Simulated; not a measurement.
**Band structure of NaLuS2**

```
Na Lu S
1.0
     1.93773    1.11875    6.59711
    -1.93773    1.11875    6.59711
     0.00000   -2.23750    6.59711
Na Lu S
1 1 2
Direct
  0.00000 0.00000 0.00000
  0.50000 0.50000 0.50000
  0.75872 0.75872 0.75872
  0.24128 0.24128 0.24128
```

Atoms are numbered in the order listed.

Structure from Materials Project entry mp-9035 (possibly hypothetical), not relaxed further.

Spin–orbit coupling is left out, though it moves levels of the heavy atoms by tenths of an eV or more.

These are results of an electronic-structure code, DFT, r2SCAN, all-electron LAPW, scalar-relativistic, not measurements.

Sampling and basis: a Γ-centred 8×8×8 k mesh, Fermi–Dirac smearing of 0.02 eV, basis error target 1 meV/atom, no spin polarisation.

Points in fractions of the reciprocal vectors of this cell: Γ (0, 0, 0), T (0.5, 0.5, 0.5), H2 (0.814, 0.186, 0.5), H0 (0.5, -0.186, 0.186), L (0.5, 0, 0), S0 (0.343, -0.343, 0), S2 (0.657, 0, 0.343), F (0.5, 0, 0.5). The path joins them by straight lines in the order Γ–T–H2–H0–L–Γ–S0–S2–F; legs that retrace an earlier one aren't tabulated. Energies are in eV from the top of the valence band.

List the levels at F between -20 and 6.5 eV.

-11.62, -11.37, -3.97, -3.69, -3.68, -3.63 (×2), -3.62, -3.61, -3.61, -2.79, -1.65, -1.50, -1.08, -1.00, 2.67, 5.57, 5.72, 6.40.

List the levels at H0 between -20 and 6.5 eV.

-11.45, -11.42, -3.72, -3.66 (×2), -3.64, -3.63, -3.62 (×2), -3.08, -2.85, -2.53, -1.88, -1.49, -1.24, 4.38, 4.95, 5.64.

List the levels at Γ between -20 and 6.5 eV.

-12.53, -11.42, -3.83, -3.70 (×2), -3.69, -3.64, -3.62 (×2), -3.59, -1.80 (×2), -0.21, 0.00 (×2), 4.16 (×2), 4.51, 4.71, 6.01.

What is the band gap?

2.67 eV, indirect from Γ to F (0.5, 0, 0.5).

Time and hardware: the run behind this (4 atoms in its input) took 95 s of wall time on one thread (processor not recorded). Command: `dft run input.yaml --threads 1 --pin off --max-ram 4096MiB --backend cpu --events-out ev --progress --plain --runs-dir out`. The program was a development build.
